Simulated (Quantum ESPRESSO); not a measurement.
## SnS under changes of volume

One of the cells (24.389 Å³/atom); the others are scaled copies at fixed shape and fractional positions:

```
CELL_PARAMETERS angstrom
0.00000 2.90000 2.90000
2.90000 0.00000 2.90000
2.90000 2.90000 0.00000
ATOMIC_POSITIONS crystal
Sn 0.50000 0.50000 0.50000
S 0.00000 0.00000 0.00000
```

Measurements of this composition are mostly on another form, of space group No. 62.

```yaml
Program: Quantum ESPRESSO 7.5
Functional: LDA
Potentials_or_basis: GBRV 1.5 LDA
Cutoff: 925 eV
Density_cutoff: 7401 eV
k_mesh: 8 × 8 × 8
Occupations: fermi-dirac, width 0.05 eV
Spin: no spin polarisation
```

```csv
volume (Å³/atom),energy over the lowest point (meV/atom),pressure (GPa),gap on the mesh (eV)
22.926,0.00,0.1,0.73
23.413,1.30,-1.2,0.70
23.901,6.50,-2.4,0.68
24.389,15.20,-3.5,0.66
24.877,?,?,?
25.365,41.67,-5.4,0.50
25.852,58.88,-6.1,0.42
```

Q: What does the run at 24.877 Å³/atom give?

A: Energy over the lowest point 27.02 meV/atom; pressure -4.5 GPa; gap on the mesh 0.59 eV.

Worked out: A Birch-Murnaghan fit of order 3 (a polynomial in V^(-2/3)) to the other rows has its minimum at 23.01 Å³/atom with B0 = V·E''(V) = 65 GPa and B' = 3.9. It gives 27.02 meV/atom at 24.877 Å³/atom, against the run's 27.02, and -dE/dV = -4.4 GPa, against -4.5. A parabola through the other rows of the gap, of slope -3.45 eV per unit of ln V there, gives 0.58 eV, against the run's 0.59.

Energies are extrapolated to zero smearing.

Caveats: spin-orbit coupling is left out, which moves the levels of the heavy elements.

A mesh can miss the band edges.

Timing: 7 timed runs behind this (LDA single point; inputs of 2 atoms) took 23 to 33 s of wall time each (median 30 s), on 2 MPI ranks of Arm Neoverse V1. Launch command: `OMP_NUM_THREADS=1 mpirun -n 2 pw.x -nk 2 -in pw.in > pw.out`. The hosts were shared, so the times are rough.
